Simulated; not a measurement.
# AgI (Fm-3m): equation of state

Aim: energy against volume of AgI in PBEsol, for its equilibrium volume and stiffness.

Program: an electronic-structure code. These are calculated values, not measurements. Logs are shortened: lines on timing, memory, paths and dates and some standing lists are left out, and cuts for length are marked.

## Step 1: The crystal as given

Symmetry: Fm-3m, No. 225, cubic system. The conventional cell has a = 6.169 Å, b = 6.169 Å, c = 6.169 Å, α = 90.00°, β = 90.00°, γ = 90.00°. I (site symmetry m-3m) is surrounded by 6 Ag at 3.08 Å. Ag (site symmetry m-3m) has 6 I at 3.08 Å as nearest neighbours.

Measurements of this composition are mostly on another form, of space group No. 229.

## Step 2: Equation of state, PBEsol

Potentials or basis: all-electron LAPW, scalar-relativistic.

No new run: the results of the series are fitted here.

What came out:

```yaml
Equilibrium_volume: "26.81 Å³/atom (rough: see the caveat)"
Bulk_modulus: 47 GPa (rough)
```

Energy against volume, from the lowest point:
```tsv
volume (Å³/atom)	energy (meV/atom)
27.586	0.00
28.173	6.05
28.759	14.80
29.346	25.90
29.933	39.03
30.520	53.90
31.107	70.26
```

Caveat: the minimum lies near or beyond the end of the volumes run. The run has no spin-orbit coupling, so splittings on I are missing.

Timing: the PBEsol equation of state behind this (2 atoms in its input) took 58 s (wall time) on one thread of Arm Neoverse V2. The host was shared, and the program was a development build.
